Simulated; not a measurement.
# Energy landscape near a SrAlSi structure

All numbers below come from DFT PBEsol, scalar-relativistic, plane waves, PAW.

Cutoff 420 eV; k points 12×12×10 on the computed 3-atom cell (Γ-centred); Gaussian smearing, width 0.10 eV; no spin polarisation.

Reference cell:

```
CELL_PARAMETERS angstrom
4.24978 0.00000 0.00000
-2.12489 3.68042 0.00000
0.00000 0.00000 4.77950
ATOMIC_POSITIONS crystal
Sr 0.00000 0.00000 0.00000
Al 0.66667 0.33333 0.50000
Si 0.33333 0.66667 0.50000
```

Each variant moves atoms of this cell by the vectors given, if any (Å), and then applies a symmetric strain (tensor components, Cartesian axes). The reference cell isn't relaxed at this level. Energies are per atom at zero smearing, counted from the lowest variant. Pressure is positive in compression.

1. strain (xx yy zz yz xz xy, %) 5.36 5.36 3.86 0.00 0.00 0.00
2. strain (xx yy zz yz xz xy, %) 0.03 0.03 -1.47 0.00 0.00 0.00
3. strain (xx yy zz yz xz xy, %) 2.18 2.18 3.68 0.00 0.00 0.00

```tsv
result	ΔE (meV/atom)	P (GPa)
A	114.6	-6.97
B	0.0	-0.86
C	44.6	-4.65
```

**Question.** Which variant gave which result?

**Answer.** A is 1, B is 2, C is 3. The pressure falls as the cell grows: from the smallest volume to the largest the variants are 2, 3, 1.

Run times: 3 timed runs behind this (PBEsol single point; inputs of 3 atoms) took 20 to 32 s of wall time each, on one thread (processor not recorded). Launch command: `dft run input.yaml --threads 1 --pin off --max-ram 1331MiB --backend cpu --events-out ev --progress --plain --runs-dir out`. The program was a development build.
